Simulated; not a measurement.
The system is Cd2TeSe.

```
CELL_PARAMETERS angstrom
4.49985 0.00000 0.00000
0.00000 4.49985 0.00000
0.00000 0.00000 6.32643
ATOMIC_POSITIONS crystal
Te 0.00000 0.00000 0.50000
Cd 0.00000 0.50000 0.23232
Cd 0.50000 0.00000 0.76768
Se 0.50000 0.50000 0.00000
```

The cell comes from a database or a generator and needn't be the stable form of this composition.

Base run:

- Program: an electronic-structure code
- Functional: PBE
- Potentials or basis: all-electron LAPW, scalar-relativistic
- Cutoff: 239 eV (chosen from the basis error)
- Basis error allowed: 0.002 eV/atom
- k mesh: 6 × 6 × 4
- Occupations: fermi-dirac, width 0.05 eV
- Spin: no spin polarisation

Its results: band gap on the k mesh 0.46 eV, direct; pressure 1.1 GPa; largest force 0.012 eV/Å.

**Question.** The run is repeated on the same cell with these changes: functional from PBE to r2SCAN. What comes out?

**Answer.** Band gap on the k mesh 0.93 eV, direct; pressure -0.1 GPa; largest force 0.006 eV/Å.

r2SCAN gives the wider gap, since meta-GGAs in the generalised Kohn-Sham scheme recover part of the derivative discontinuity.

Caveats: spin-orbit coupling is left out, which moves the levels of the heavy elements.

Wall time of the runs with 4 atoms in the input: PBE band structure, 73 s; r2SCAN band structure, 75 s. They ran on 2 threads of Arm Neoverse V1. Each time covers all that its run computed. The hosts were shared, so the times are rough. The program was a development build.
